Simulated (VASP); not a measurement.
# TiSe (P4/nmm) in VASP: notebook, part 2 of 2

VASP 6.6.1. Earlier steps stand in the parts before.

## 5. Equation of state, PBE, 26.64 Å³/atom (volume scaled by 1.02)

File INCAR:

```
PREC = Accurate
ENCUT = 520
EDIFF = 1E-7
ISMEAR = -1
SIGMA = 0.05
LREAL = False
LASPH = True
NELM = 80
ALGO = Normal
ISIF = 2
LWAVE = False
LCHARG = False
GGA = PE
NBANDS = 26
```

File KPOINTS:

```
regular mesh
0
Gamma
  7 7 5
```

File POSCAR:

```
TiSe
1.0
    4.2060290448      0.0000000000      0.0000000000
    0.0000000000      4.2060290448      0.0000000000
    0.0000000000      0.0000000000      6.0240560954
Se Ti
2 2
Direct
    0.0000000000      0.5000000000      0.7605560000
    0.5000000000      0.0000000000      0.2394440000
    0.0000000000      0.0000000000      0.0000000000
    0.5000000000      0.5000000000      0.0000000000
```

Run with:

```sh
cat potpaw_PBE.64/Se/POTCAR potpaw_PBE.64/Ti_sv/POTCAR > POTCAR
mpirun -np 1 vasp_std > vasp.out
```

Run time: 2 min. Hardware: 1 thread of Intel Xeon Platinum 8375C at 2.90GHz (Ice Lake), shared host; peak memory 0.24 GiB.

It converged, with:

```
Free energy            : -26.0232 eV
Pressure               : -1.3 GPa
Largest force          : 0.200 eV/Å
Band gap on the k mesh : none (metal or under the smearing width)
```

Caveat: this functional lacks dispersion, which binds the layers, so the pressure and a relaxed spacing across them are unreliable.

## 6. Equation of state, PBE, 27.16 Å³/atom (volume scaled by 1.04)

File INCAR:

```
  PREC = Accurate
  ENCUT = 520
  EDIFF = 1E-7
  ISMEAR = -1
  SIGMA = 0.05
  LREAL = F
  LASPH = T
  NELM = 80
  ALGO = Normal
  ISIF = 2
  LWAVE = F
  LCHARG = F
  GGA = PE
  NBANDS = 26
```

File KPOINTS:

```
Automatic mesh
0
Gamma
  7 7 5
```

File POSCAR:

```
TiSe
1.0
    4.2333416871      0.0000000000      0.0000000000
    0.0000000000      4.2333416871      0.0000000000
    0.0000000000      0.0000000000      6.0631744389
Se Ti
2 2
Direct
    0.0000000000      0.5000000000      0.7605560000
    0.5000000000      0.0000000000      0.2394440000
    0.0000000000      0.0000000000      0.0000000000
    0.5000000000      0.5000000000      0.0000000000
```

Potentials or basis: VASP PAW PBE potentials, release 64 (Se, Ti_sv).

Run with:

```sh
cat potpaw_PBE.64/Se/POTCAR potpaw_PBE.64/Ti_sv/POTCAR > POTCAR
mpirun -np 1 vasp_std > vasp.out
```

It took 2.2 min on 1 thread of Intel Xeon Platinum 8375C at 2.90GHz (Ice Lake), shared host; peak memory 0.24 GiB.

The run converged. Its results:

- Free energy: -25.9985 eV
- Pressure: -2.5 GPa
- Largest force: 0.403 eV/Å
- Band gap on the k mesh: none (metal or under the smearing width)

Caveat: this functional lacks dispersion, which binds the layers, so the pressure and a relaxed spacing across them are unreliable.

## 7. Equation of state, PBE, 27.69 Å³/atom (volume scaled by 1.06)

File INCAR:

```
SYSTEM = TiSe
ALGO = Normal ; EDIFF = 1E-7
ENCUT = 520 ; GGA = PE
ISIF = 2 ; ISMEAR = -1
LASPH = .True. ; LCHARG = .False.
LREAL = .False. ; LWAVE = .False.
NBANDS = 26 ; NELM = 80
PREC = Accurate ; SIGMA = 0.05
```

File KPOINTS:

```
k-points
0
Gamma
  7 7 5
  0 0 0
```

File POSCAR:

```
TiSe
1.0
    4.2603063739      0.0000000000      0.0000000000
    0.0000000000      4.2603063739      0.0000000000
    0.0000000000      0.0000000000      6.1017944256
Se Ti
2 2
Direct
    0.0000000000      0.5000000000      0.7605560000
    0.5000000000      0.0000000000      0.2394440000
    0.0000000000      0.0000000000      0.0000000000
    0.5000000000      0.5000000000      0.0000000000
```

Run with:

```sh
cat potpaw_PBE.64/Se/POTCAR potpaw_PBE.64/Ti_sv/POTCAR > POTCAR
mpirun -np 1 vasp_std > vasp.out
```

Run time: 2.2 min. Hardware: 1 thread of Intel Xeon Platinum 8375C at 2.90GHz (Ice Lake), shared host; peak memory 0.24 GiB.

The run converged. Its results:

```yaml
Free_energy: -25.9595 eV
Pressure: -3.5 GPa
Largest_force: 0.590 eV/Å
Band_gap_on_the_k_mesh: none (metal or under the smearing width)
```

Caveat: this functional lacks dispersion, which binds the layers, so the pressure and a relaxed spacing across them are unreliable.

## 8. Equation of state, PBE

Potentials or basis: VASP PAW PBE potentials, release 64 (Se, Ti_sv).

No new run: the results of the series are fitted here.

Results:

```
Equilibrium volume                        : 26.11 Å³/atom
Bulk modulus at fixed shape and positions : 68 GPa
Pressure derivative of the bulk modulus   : 4.3
```

Energy against volume, from the lowest point:
```csv
volume (Å³/atom),energy (meV/atom)
24.553,22.01
25.075,9.38
25.598,2.23
26.120,0.00
26.642,2.20
27.165,8.37
27.687,18.12
```

Caveat: the cell was scaled at fixed shape and fractional positions, which overstates the stiffness of a crystal with free parameters, most of all of layers and chains; this functional lacks dispersion, which binds the layers, so the pressure and a relaxed spacing across them are unreliable.

## 9. Equation of state, PBEsol, 24.55 Å³/atom (volume scaled by 0.94)

File INCAR:

```
SYSTEM = TiSe
PREC = Accurate
ENCUT = 520
EDIFF = 1E-7
ISMEAR = -1
SIGMA = 0.05
LREAL = .FALSE.
LASPH = .TRUE.
NELM = 60
ALGO = Normal
ISIF = 2
LWAVE = .FALSE.
LCHARG = .FALSE.
GGA = PS
NBANDS = 26
```

File KPOINTS:

```
regular mesh
0
G
  7 7 5
  0 0 0
```

File POSCAR:

```
TiSe
1.0
    4.0930604745      0.0000000000      0.0000000000
    0.0000000000      4.0930604745      0.0000000000
    0.0000000000      0.0000000000      5.8622576395
Se Ti
2 2
Direct
    0.0000000000      0.5000000000      0.7605560000
    0.5000000000      0.0000000000      0.2394440000
    0.0000000000      0.0000000000      0.0000000000
    0.5000000000      0.5000000000      0.0000000000
```

Potentials or basis: VASP PAW PBE potentials, release 64 (Se, Ti_sv).

Run with:

```sh
cat potpaw_PBE.64/Se/POTCAR potpaw_PBE.64/Ti_sv/POTCAR > POTCAR
mpirun -np 1 vasp_std > vasp.out
```

Run time: 34 s. Hardware: 1 thread of Intel Xeon 6975P-C (Granite Rapids), shared host; peak memory 0.23 GiB.

Results (log left out):

```yaml
Free_energy: -27.6528 eV
Pressure: 1.8 GPa
Largest_force: 0.435 eV/Å
Band_gap_on_the_k_mesh: none (metal or under the smearing width)
```

Caveat: the PAW data sets were made with another functional, which shifts forces and pressure a little; this functional lacks dispersion, which binds the layers, so the pressure and a relaxed spacing across them are unreliable.

## 10. Equation of state, PBEsol, 25.08 Å³/atom (volume scaled by 0.96)

INCAR is that of step 9.

KPOINTS is that of step 9.

File POSCAR:

```
TiSe
1.0
    4.1218857937      0.0000000000      0.0000000000
    0.0000000000      4.1218857937      0.0000000000
    0.0000000000      0.0000000000      5.9035425042
Se Ti
2 2
Direct
    0.0000000000      0.5000000000      0.7605560000
    0.5000000000      0.0000000000      0.2394440000
    0.0000000000      0.0000000000      0.0000000000
    0.5000000000      0.5000000000      0.0000000000
```

Run with:

```sh
cat potpaw_PBE.64/Se/POTCAR potpaw_PBE.64/Ti_sv/POTCAR > POTCAR
mpirun -np 1 vasp_std > vasp.out
```

Run time: 35 s. Hardware: 1 thread of Intel Xeon 6975P-C (Granite Rapids), shared host; peak memory 0.24 GiB.

It converged, with:

```
Free energy            : -27.6651 eV
Pressure               : 0.1 GPa
Largest force          : 0.164 eV/Å
Band gap on the k mesh : none (metal or under the smearing width)
```

Caveat: the PAW data sets were made with another functional, which shifts forces and pressure a little; this functional lacks dispersion, which binds the layers, so the pressure and a relaxed spacing across them are unreliable.

## 11. Equation of state, PBEsol, 25.60 Å³/atom (volume scaled by 0.98)

INCAR is that of step 10.

KPOINTS is that of step 10.

File POSCAR:

```
TiSe
1.0
    4.1503134906      0.0000000000      0.0000000000
    0.0000000000      4.1503134906      0.0000000000
    0.0000000000      0.0000000000      5.9442578770
Se Ti
2 2
Direct
    0.0000000000      0.5000000000      0.7605560000
    0.5000000000      0.0000000000      0.2394440000
    0.0000000000      0.0000000000      0.0000000000
    0.5000000000      0.5000000000      0.0000000000
```

Run with:

```sh
cat potpaw_PBE.64/Se/POTCAR potpaw_PBE.64/Ti_sv/POTCAR > POTCAR
mpirun -np 1 vasp_std > vasp.out
```

Wall time 36 s (1 thread of Intel Xeon 6975P-C (Granite Rapids), shared host); peak memory 0.25 GiB.

It converged, with:

| Property | Result |
| --- | --- |
| Free energy | -27.6569 eV |
| Pressure | -1.4 GPa |
| Largest force | 0.085 eV/Å |
| Band gap on the k mesh | none (metal or under the smearing width) |

Caveat: the PAW data sets were made with another functional, which shifts forces and pressure a little; this functional lacks dispersion, which binds the layers, so the pressure and a relaxed spacing across them are unreliable.

## 12. Equation of state, PBEsol, 26.64 Å³/atom (volume scaled by 1.02)

INCAR is that of step 11.

KPOINTS is that of step 11.

File POSCAR:

```
TiSe
1.0
    4.2060290448      0.0000000000      0.0000000000
    0.0000000000      4.2060290448      0.0000000000
    0.0000000000      0.0000000000      6.0240560954
Se Ti
2 2
Direct
    0.0000000000      0.5000000000      0.7605560000
    0.5000000000      0.0000000000      0.2394440000
    0.0000000000      0.0000000000      0.0000000000
    0.5000000000      0.5000000000      0.0000000000
```

Potentials or basis: VASP PAW PBE potentials, release 64 (Se, Ti_sv).

Run with:

```sh
cat potpaw_PBE.64/Se/POTCAR potpaw_PBE.64/Ti_sv/POTCAR > POTCAR
mpirun -np 1 vasp_std > vasp.out
```

Wall time 34 s (1 thread of Intel Xeon 6975P-C (Granite Rapids), shared host); peak memory 0.24 GiB.

Results (log left out):

```yaml
Free_energy: -27.5875 eV
Pressure: -3.9 GPa
Largest_force: 0.529 eV/Å
Band_gap_on_the_k_mesh: none (metal or under the smearing width)
```

Caveat: the PAW data sets were made with another functional, which shifts forces and pressure a little; this functional lacks dispersion, which binds the layers, so the pressure and a relaxed spacing across them are unreliable.

## 13. Equation of state, PBEsol, 27.16 Å³/atom (volume scaled by 1.04)

INCAR is that of step 12.

KPOINTS is that of step 12.

File POSCAR:

```
TiSe
1.0
    4.2333416871      0.0000000000      0.0000000000
    0.0000000000      4.2333416871      0.0000000000
    0.0000000000      0.0000000000      6.0631744389
Se Ti
2 2
Direct
    0.0000000000      0.5000000000      0.7605560000
    0.5000000000      0.0000000000      0.2394440000
    0.0000000000      0.0000000000      0.0000000000
    0.5000000000      0.5000000000      0.0000000000
```

Run with:

```sh
cat potpaw_PBE.64/Se/POTCAR potpaw_PBE.64/Ti_sv/POTCAR > POTCAR
mpirun -np 1 vasp_std > vasp.out
```

It took 32 s on 1 thread of Intel Xeon 6975P-C (Granite Rapids), shared host; peak memory 0.25 GiB.

The run converged. Its results:

```
Free energy            : -27.5299 eV
Pressure               : -5.0 GPa
Largest force          : 0.726 eV/Å
Band gap on the k mesh : none (metal or under the smearing width)
```

Caveat: the PAW data sets were made with another functional, which shifts forces and pressure a little; this functional lacks dispersion, which binds the layers, so the pressure and a relaxed spacing across them are unreliable.

## 14. Equation of state, PBEsol, 27.69 Å³/atom (volume scaled by 1.06)

INCAR is that of step 13.

KPOINTS is that of step 13.

File POSCAR:

```
TiSe
1.0
    4.2603063739      0.0000000000      0.0000000000
    0.0000000000      4.2603063739      0.0000000000
    0.0000000000      0.0000000000      6.1017944256
Se Ti
2 2
Direct
    0.0000000000      0.5000000000      0.7605560000
    0.5000000000      0.0000000000      0.2394440000
    0.0000000000      0.0000000000      0.0000000000
    0.5000000000      0.5000000000      0.0000000000
```

Run with:

```sh
cat potpaw_PBE.64/Se/POTCAR potpaw_PBE.64/Ti_sv/POTCAR > POTCAR
mpirun -np 1 vasp_std > vasp.out
```

Wall time 36 s (1 thread of Intel Xeon 6975P-C (Granite Rapids), shared host); peak memory 0.25 GiB.

It converged, with:

```
Free energy            : -27.4593 eV
Pressure               : -5.9 GPa
Largest force          : 0.908 eV/Å
Band gap on the k mesh : none (metal or under the smearing width)
```

Caveat: the PAW data sets were made with another functional, which shifts forces and pressure a little; this functional lacks dispersion, which binds the layers, so the pressure and a relaxed spacing across them are unreliable.

## 15. Equation of state, PBEsol

Potentials or basis: VASP PAW PBE potentials, release 64 (Se, Ti_sv).

No new run: the results of the series are fitted here.

What came out:

```
Equilibrium volume                        : 25.12 Å³/atom
Bulk modulus at fixed shape and positions : 75 GPa
Pressure derivative of the bulk modulus   : 4.4
```

Energy against volume, from the lowest point:
```
volume (Å³/atom)  energy (meV/atom)
          24.553               3.06
          25.075               0.00
          25.598               2.05
          26.120               8.68
          26.642              19.40
          27.165              33.78
          27.687              51.44
```

Caveat: the cell was scaled at fixed shape and fractional positions, which overstates the stiffness of a crystal with free parameters, most of all of layers and chains; the PAW data sets were made with another functional, which shifts forces and pressure a little; this functional lacks dispersion, which binds the layers, so the pressure and a relaxed spacing across them are unreliable.
